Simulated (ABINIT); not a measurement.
# MnI2 (P-3m1) in ABINIT: settings compared, part 2 of 2

ABINIT 10.8.3 (patched build).

**3. Single point, LDA+U, collinear spin, ferromagnetic start**

Input file run.abi:

```
# Pseudopotentials
pp_dirpath "./"
pseudos "Mn.LDA_PW-JTH.xml, I.LDA_PW-JTH.xml"

# Structure
acell 7.8612631729 7.8612631681 12.8879304692
rprim
     1.0000000000     0.0000000000     0.0000000000
    -0.5000000003     0.8660254036     0.0000000000
     0.0000000000     0.0000000000     1.0000000000
ntypat 2
znucl 25 53
natom 3
typat 1 2 2
xred
     0.0000000000     0.0000000000     0.0000000000
     0.3333333333     0.6666666667     0.2500000000
     0.6666666667     0.3333333333     0.7500000000

# Plane-wave basis
ecut 26.0
pawecutdg 48.0

# k points
kptopt 1
ngkpt 5 5 3
nshiftk 1
shiftk 0.0 0.0 0.0

# Exchange and correlation
ixc 7

# Bands and occupations
nband 20
occopt 7
tsmear 0.05 eV

# Spin
nsppol 2
spinat
     0.0000000000     0.0000000000     5.0000000000
     0.0000000000     0.0000000000     0.0000000000
     0.0000000000     0.0000000000     0.0000000000

# DFT+U
usepawu 1
lpawu 2 -1
upawu 4.0 0.0 eV
jpawu 0.0 0.0 eV

# SCF cycle
nstep 100
tolvrs 1.0e-9

# Output
iomode 3
prtwf 0
prtden 0
prteig 0
prtebands 0
enunit 1
prtvol 2
```

Potentials or basis: JTH PAW LDA v2.0.

On the command line:

```sh
abinit run.abi > log 2>&1
```

run.abo:

```text
.Version 10.8.3 of ABINIT
 Symmetries : space group P-3 m 1 (#164); Bravais hP (primitive hexag.)
================================================================================
 Values of the parameters that define the memory need of the present run
     intxc =       0    ionmov =       0      iscf =      17    lmnmax =      18
     lnmax =       6     mgfft =      60  mpssoang =       3    mqgrid =    4020
     natom =       3  nloc_mem =       2    nspden =       2   nspinor =       1
    nsppol =       2      nsym =      12    n1xccc =       1    ntypat =       2
    occopt =       7   xclevel =       1
       mpw =        4385          nfft =       96000          nkpt =          12
 PAW method is used; the additional fine FFT grid is defined by:
   mgfftf=        90    nfftf =    225000
================================================================================
================================================================================

--------------------------------------------------------------------------------
------------- Echo of variables that govern the present computation ------------
--------------------------------------------------------------------------------
 -outvars: echo values of preprocessed input variables --------
            acell      7.8612631729E+00  7.8612631681E+00  1.2887930469E+01 Bohr
              amu      5.49380500E+01  1.26904470E+02
             ecut      2.60000000E+01 Hartree
           enunit           1
              ixc           7
         kptrlatt        5    0    0      0    5    0      0    0    3
          kptrlen      3.86637914E+01
            lpawu           2      -1
            natom           3
            nband          20
            ngfft          40      40      60
          ngfftdg          50      50      90
             nkpt          12
           nspden           2
           nsppol           2
            nstep         100
             nsym          12
           ntypat           2
           occopt           7
        pawecutdg      4.80000000E+01 Hartree
           prtden           0
        prtebands           0
           prteig           0
           prtvol           2
            prtwf           0
            rprim      1.0000000000E+00  0.0000000000E+00  0.0000000000E+00
                      -5.0000000030E-01  8.6602540360E-01  0.0000000000E+00
                       0.0000000000E+00  0.0000000000E+00  1.0000000000E+00
          spgroup         164
           spinat      0.0000000000E+00  0.0000000000E+00  5.0000000000E+00
                       0.0000000000E+00  0.0000000000E+00  0.0000000000E+00
                       0.0000000000E+00  0.0000000000E+00  0.0000000000E+00
           tolvrs      1.00000000E-09
           tsmear      1.83746611E-03 Hartree
            typat      1  2  2
            upawu      1.46997289E-01  0.00000000E+00 Hartree
          usepawu           1
           useylm           1
           xangst      0.0000000000E+00  0.0000000000E+00  0.0000000000E+00
                       1.4682762734E-11  2.4017778783E+00  1.7049997738E+00
                       2.0800006586E+00  1.2008889392E+00  5.1149993215E+00
            xcart      0.0000000000E+00  0.0000000000E+00  0.0000000000E+00
                       2.7746400339E-11  4.5387024053E+00  3.2219826173E+00
                       3.9306315865E+00  2.2693512027E+00  9.6659478519E+00
             xred      0.0000000000E+00  0.0000000000E+00  0.0000000000E+00
                       3.3333333333E-01  6.6666666667E-01  2.5000000000E-01
                       6.6666666667E-01  3.3333333333E-01  7.5000000000E-01
            znucl       25.00000   53.00000

================================================================================

 chkinp: Checking input parameters for consistency.
[... 373 lines left out ...]
   0.57096    0.78286    1.99739    3.55458
 kpt#  10, nband= 20, wtk=  0.08000, kpt= -0.2000  0.0000  0.3333 (reduced coord)
 -78.97786  -48.20818  -48.20778  -48.19871  -15.36282  -15.02850   -6.44407   -5.35867
  -4.88033   -4.46594   -4.10304   -3.90930   -0.46622    0.01095    0.15504    0.23670
   0.42035    1.39030    2.54290    3.89939
 kpt#  11, nband= 20, wtk=  0.16000, kpt=  0.2000  0.2000  0.3333 (reduced coord)
 -78.97784  -48.20876  -48.20810  -48.19860  -15.09411  -14.88786   -6.56420   -6.13972
  -5.19682   -4.94008   -4.65023   -4.20038   -0.20730   -0.14926    0.15263    0.43340
   0.61742    1.57511    2.74191    3.55789
 kpt#  12, nband= 20, wtk=  0.16000, kpt=  0.4000  0.2000  0.3333 (reduced coord)
 -78.97783  -48.20903  -48.20838  -48.19854  -14.88176  -14.82502   -6.84325   -6.35978
  -5.68073   -5.20503   -4.62251   -4.38371   -0.31844    0.11406    0.20227    0.46914
   0.76104    1.33181    2.64375    3.18451
 Total charge density [el/Bohr^3]
)     Maximum=    2.2221E+00  at reduced coord.    0.0000    0.0000    0.0000
)Next maximum=    2.2014E+00  at reduced coord.    0.0000    0.0000    0.9889
)     Minimum=   -2.8049E-02  at reduced coord.    0.3400    0.6800    0.2444
)Next minimum=   -2.8049E-02  at reduced coord.    0.6600    0.3200    0.7556
   Integrated=    2.9000E+01
 Spin up density      [el/Bohr^3]
)     Maximum=    1.4838E+00  at reduced coord.    0.0000    0.0000    0.0000
)Next maximum=    1.4658E+00  at reduced coord.    0.0000    0.0000    0.9889
)     Minimum=   -1.4332E-02  at reduced coord.    0.3200    0.6600    0.2444
)Next minimum=   -1.4332E-02  at reduced coord.    0.3400    0.6600    0.2444
   Integrated=    1.7000E+01
 Spin down density    [el/Bohr^3]
)     Maximum=    7.3833E-01  at reduced coord.    0.0000    0.0000    0.0000
)Next maximum=    7.3561E-01  at reduced coord.    0.0000    0.0000    0.9889
)     Minimum=   -1.3717E-02  at reduced coord.    0.3200    0.6600    0.2444
)Next minimum=   -1.3717E-02  at reduced coord.    0.3400    0.6600    0.2444
   Integrated=    1.2000E+01
 Magnetization (spin up - spin down) [el/Bohr^3]
)     Maximum=    7.4545E-01  at reduced coord.    0.0000    0.0000    0.0000
)Next maximum=    7.3021E-01  at reduced coord.    0.0000    0.0000    0.9889
)     Minimum=   -7.2960E-04  at reduced coord.    0.3200    0.6600    0.2667
)Next minimum=   -7.2960E-04  at reduced coord.    0.3400    0.6600    0.2667
   Integrated=    5.0000E+00
 Relative magnetization (=zeta, between -1 and 1)
)     Maximum=    6.1800E-01  at reduced coord.    0.7000    0.3400    0.7222
)Next maximum=    6.1800E-01  at reduced coord.    0.3000    0.6600    0.2778
)     Minimum=   -6.5488E-01  at reduced coord.    0.3400    0.7200    0.2667
)Next minimum=   -6.5488E-01  at reduced coord.    0.6600    0.2800    0.7333

--- !EnergyTerms
iteration_state     : {dtset: 1, }
comment             : Components of total free energy in Hartree
kinetic             :  1.94062186805138E+01
hartree             :  4.86841835364408E+01
xc                  : -1.21350350951740E+01
Ewald energy        : -6.24176457726038E+01
psp_core            :  8.12534946631607E+00
local_psp           : -1.19497632055639E+02
PAW spherical_terms : -1.06304839757255E+01
internal            : -1.28465045215872E+02
'-kT*entropy'       : -5.22203222359117E-18
total_energy        : -1.28465045215872E+02
total_energy_eV     : -3.49571196447650E+03
...

--- !EnergyTermsDC
iteration_state     : {dtset: 1, }
comment             : '"Double-counting" decomposition of free energy'
band_energy         : -2.29077492024778E+01
Ewald energy        : -6.24176457726038E+01
psp_core            :  8.12534946631607E+00
xc_dc               : -4.84752646160923E+01
PAW spherical_terms : -2.78973157548677E+00
internal            : -1.28465041700345E+02
'-kT*entropy'       : -5.22203222359117E-18
total_energy_dc     : -1.28465041700345E+02
total_energy_dc_eV  : -3.49571186881413E+03
...

--- !EnergyTermsWithPAWCore
iteration_state     : {dtset: 1, }
comment             : 'Components of total free energy, including PAW core contributions'
Total energy        : -1.53778682015750E+04
Total energy DC     : -1.53778681980595E+04
Total energy (eV)   : -4.18453111272847E+05
Total energy DC (eV): -4.18453111177185E+05
...

 Cartesian components of stress tensor (hartree/bohr^3)
  sigma(1 1)=  8.53761702E-05  sigma(3 2)=  0.00000000E+00
  sigma(2 2)=  8.53761897E-05  sigma(3 1)=  0.00000000E+00
  sigma(3 3)=  9.20109044E-05  sigma(2 1)= -7.25379505E-14

-Cartesian components of stress tensor (GPa)         [Pressure= -2.5769E+00 GPa]
- sigma(1 1)=  2.51185365E+00  sigma(3 2)=  0.00000000E+00
- sigma(2 2)=  2.51185422E+00  sigma(3 1)=  0.00000000E+00
- sigma(3 3)=  2.70705427E+00  sigma(2 1)= -2.13414018E-09

== END DATASET(S) ==============================================================
================================================================================

 -outvars: echo values of variables after computation  --------
            acell      7.8612631729E+00  7.8612631681E+00  1.2887930469E+01 Bohr
           etotal     -1.2846504170E+02
            fcart      2.9228431528E-27 -5.0625128475E-27 -0.0000000000E+00
                      -1.4614215764E-27  1.2656282119E-26 -8.5298506740E-03
                      -1.4614215764E-27 -7.5937692712E-27  8.5298506740E-03
            rprim      1.0000000000E+00  0.0000000000E+00  0.0000000000E+00
                      -5.0000000030E-01  8.6602540360E-01  0.0000000000E+00
                       0.0000000000E+00  0.0000000000E+00  1.0000000000E+00
           strten      8.5376170159E-05  8.5376189703E-05  9.2010904432E-05
                       0.0000000000E+00  0.0000000000E+00 -7.2537950505E-14
           xangst      0.0000000000E+00  0.0000000000E+00  0.0000000000E+00
                       1.4682762734E-11  2.4017778783E+00  1.7049997738E+00
                       2.0800006586E+00  1.2008889392E+00  5.1149993215E+00
             xred      0.0000000000E+00  0.0000000000E+00  0.0000000000E+00
                       3.3333333333E-01  6.6666666667E-01  2.5000000000E-01
                       6.6666666667E-01  3.3333333333E-01  7.5000000000E-01
 Calculation completed.
```

It took 4.3 min on 1 thread of Intel Xeon at 2.50GHz (Skylake/Cascade Lake), shared host; peak memory 0.22 GiB.

What came out:

```yaml
Free_energy: -3495.7119 eV
Pressure: -2.6 GPa
Largest_force: 0.439 eV/Å
Band_gap_on_the_k_mesh: 2.34 eV, indirect (least direct gap 2.46 eV)
Net_moment: 5.00 μB per cell
Site_moments: Mn +4.44; I +0.05 μB
Valence_electrons_inside_the_program's_atomic_spheres: Mn 12.93; I 4.01
```

Forces in eV/Å, atoms in the order of the input:
```
Mn   0.000  0.000  0.000
I    0.000  0.000 -0.439
I    0.000  0.000  0.439
```

Eigenvalues of the final occupation matrices:
```csv
site,spin,trace,eigenvalues
atom 1,1,4.56,0.90 0.90 0.91 0.92 0.92
atom 1,2,0.15,0.01 0.01 0.01 0.06 0.06
```

Caveat: spin-orbit coupling is left out, which moves the levels of the heavy elements; an odd mesh through Γ misses points on the zone boundary, where band edges often lie; the cell's inner coordinates are idealised or old, which leaves forces on the atoms.
